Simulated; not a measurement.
## SiGe: what symmetry allows forces and stress to be

```
Si Ge
1.0
     3.95244    0.00000    0.00000
    -1.97622    3.42291    0.00000
     0.00000    0.00000    6.91711
Si Ge
2 2
Cartesian
  1.9762 1.1410 6.0246
  0.0000 2.2819 2.6436
  1.9762 1.1410 3.4337
  0.0000 2.2819 0.0030
```

Computed with DFT PBEsol, scalar-relativistic, plane waves, PAW.

Settings: cutoff 420 eV, Γ-centred mesh 12×12×6 on the computed 4-atom cell, Gaussian smearing of 0.05 eV; no spin polarisation.

This distorted cell has space group P3m1, with 6 operations.

Without a calculation: in which directions can each atom feel a force?

A force must be left unchanged by every operation that keeps its atom in place, so it lies in the space that those operations leave fixed. Atoms that the group maps onto each other feel forces of one size.
```csv
atom,site symmetry,operations at the site,equivalent to atom,allowed force (Cartesian)
Si1,3m.,6,1,"along (0.00, 0.00, 1.00)"
Si2,3m.,6,2,"along (0.00, 0.00, 1.00)"
Ge3,3m.,6,3,"along (0.00, 0.00, 1.00)"
Ge4,3m.,6,4,"along (0.00, 0.00, 1.00)"
```

That leaves 4 independent force components of 12, tied by 1 condition that the forces sum to zero, so 3 remain. A relaxation in this cell that keeps the symmetry moves the atoms in these directions alone.

And the stress tensor?

It must be invariant under the point group, which leaves 2 independent components: yz, xz, xy vanish; xx = yy.

Do the computed values obey this?

Yes. Forces (eV/Å):
```
Si1  0.000  0.000 -0.039
Si2  0.000  0.000 -0.862
Ge3  0.000  0.000  0.681
Ge4  0.000  0.000  0.220
```

Stress (GPa, compression positive, xx yy zz yz xz xy): -2.86 -2.86 -11.48 0.00 0.00 0.00. The program imposes the same operations on density, forces and stress, so this confirms the analysis and is no independent test of the calculation.

Timing: the PBEsol single point behind this (4 atoms in its input) needed 30 s of wall time on one thread (processor not recorded). Command: `dft run input.yaml --threads 1 --pin off --max-ram 1331MiB --backend cpu --events-out ev --progress --plain --runs-dir out`. The program was a development build.
